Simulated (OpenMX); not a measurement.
Runs of OpenMX 3.8.5 on SiO2. It takes space group P2_1 (No. 4, monoclinic). Conventional cell: a = 5.187 Å, b = 8.465 Å, c = 5.227 Å, α = 90.00°, β = 119.22°, γ = 90.00°. Si (site symmetry 1) has 4 O at 1.61 to 1.62 Å as nearest neighbours. Around Si (site symmetry 1) lie 4 O at 1.61 to 1.62 Å. O (site symmetry 1) has 2 Si at 1.61 Å as nearest neighbours. O (site symmetry 1) is surrounded by 2 Si at 1.62 Å. O (site symmetry 1) has 2 Si at 1.62 Å as nearest neighbours. O (site symmetry 1) has 2 Si at 1.62 Å as nearest neighbours. The cell comes from a database or a generator and needn't be the stable form of this composition.

| level | gap on the mesh (eV) | pressure (GPa) | largest force (eV/Å) |
| --- | --- | --- | --- |
| PBE+D4 | 5.98 | (a) | 0.38 |
| PBE | 5.98 | 3.6 | 0.37 |
| PBE+D3(BJ) | 5.98 | 2.5 | 0.38 |
| PBE+D3 | 5.98 | (b) | 0.39 |

Alike in all rows: task single point; potentials or basis OpenMX 2013 PBE set, Si7.0-s2p2d1, O6.0-s2p2d1, grid cutoff 400 Ry; no spin polarisation; cell as given; k mesh 5 × 3 × 5; smearing fermi-dirac 0.05 eV.

Problem. Estimate the missing entries.

Solution. (a) 3.2; (b) 2.8.

Caveats: an odd mesh through Γ misses points on the zone boundary, where band edges often lie; the basis of atomic orbitals isn't converged, which shifts pressures, moduli and gaps.

Wall times with 12 atoms in the input: PBE+D3 single point, 3.5 min; PBE single point, 3.6 min; PBE+D3(BJ) single point, 3.6 min; PBE+D4 single point, 3.6 min. They ran on one thread of Arm Neoverse V1. Each time covers all that its run computed. The hosts were shared with other jobs, which can slow a run.
